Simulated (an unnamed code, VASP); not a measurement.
## CuO (Tenorite): VASP beside the unnamed code

INCAR

```
SYSTEM = CuO
PREC     = Accurate       ! precision mode
ENCUT    = 520            ! plane-wave cutoff, eV
EDIFF    = 1E-7           ! SCF threshold, eV
ISMEAR   = -1             ! smearing method
SIGMA    = 0.05           ! smearing width, eV
LREAL    = .FALSE.        ! projectors in reciprocal space
LASPH    = .TRUE.         ! aspherical terms in the spheres
NELM     = 100            ! most SCF steps
ALGO     = Normal         ! electronic algorithm
ISIF     = 2              ! what is computed and relaxed
LWAVE    = .FALSE.        ! write WAVECAR
LCHARG   = .FALSE.        ! write CHGCAR
GGA      = PE             ! functional
NBANDS   = 25             ! bands
```

File KPOINTS:

```
Automatic mesh
0
G
  10 10 5
  0 0 0
```

The input POSCAR:

```
CuO
1.0
    2.3101994985     -1.6881714891      0.0000000000
    2.3101994985      1.6881714891      0.0000000000
   -0.8385391614      0.0000000000      4.9895114286
Cu O
2 2
Direct
    0.5000000000      0.0000000000      0.5000000000
    0.0000000000      0.5000000000      0.0000000000
    0.4184000000      0.5816000000      0.7500000000
    0.5816000000      0.4184000000      0.2500000000
```

File input.yaml:

```yaml
crystal:
  lattice:
    - [2.3101994985, -1.6881714891, 0.0]
    - [2.3101994985, 1.6881714891, 0.0]
    - [-0.8385391614, 0.0, 4.9895114286]
  atoms:
    - { symbol: Cu, position: [0.5, 0.0, 0.5] }
    - { symbol: Cu, position: [0.0, 0.5, 0.0] }
    - { symbol: O, position: [0.4184, 0.5816, 0.75] }
    - { symbol: O, position: [0.5816, 0.4184, 0.25] }
hamiltonian:
  xc: pbe
  pseudopotentials: { kind: paw }
kpoints:
  mp_grid: { grid: [10, 10, 5] }
scf:
  occupations: { method: fermi_dirac, width: 0.05 }
output:
  forces: true
  stress: true
  eigenvalues: true
```

Change from the starting cell: volume scaled by 0.96.

Alike in both runs: task single point; functional PBE; k mesh 10 × 10 × 5; occupations fermi-dirac, width 0.05 eV; no spin polarisation.

```csv
,VASP,unnamed code
version,VASP 6.6.1,unnamed code
potentials or method,"VASP PAW PBE potentials, release 64 (Cu, O)",unnamed-code PAW
plane-wave cutoff (eV),520,420
valence electrons in the cell,34,50
```

The unnamed code gave:

```
gap on the k mesh at the Fermi level (eV)       : none
pressure (GPa)                                  : 14.1
largest component of the traceless stress (GPa) : 2.25
rms of the force components (eV/Å)              : 0.052
```

What did VASP give for the same quantities?

gap on the k mesh at the Fermi level (eV): none; pressure (GPa): 14.9; largest component of the traceless stress (GPa): 2.33; rms of the force components (eV/Å): 0.032.

Atom by atom the forces differ by 0.020 eV/Å (rms over components). A gap of «none» marks a metal or a gap that the smearing closes. The functional is the same, so the differences come from potentials, cutoffs and numerics. The two sets of potentials don't hold the same shells in valence.

Caveats: the run has no spin polarisation; semilocal functionals often make such compounds metallic where correlation or magnetic order opens a gap, which also shifts bond lengths; the pressure holds a Pulay correction of +0.7 GPa for the finite cutoff (unnamed code).

Time and hardware:

|  | VASP | unnamed code |
| --- | --- | --- |
| wall time | not given | 5.6 s |
| run on | 1 core | 1 thread |
| processor | Intel Xeon 6975P-C (Granite Rapids) | Intel Xeon at 2.3 GHz |
| launch command | `mpirun -np 1 vasp_std > vasp.out` | `dft run input.yaml --threads 1 --pin off --max-ram 3584MiB --backend cpu --events-out ev --progress --plain --runs-dir out` |

Each run was timed once on a host shared with other jobs, which can slow it. A time includes anything else that the run computed. The unnamed code was a development build.
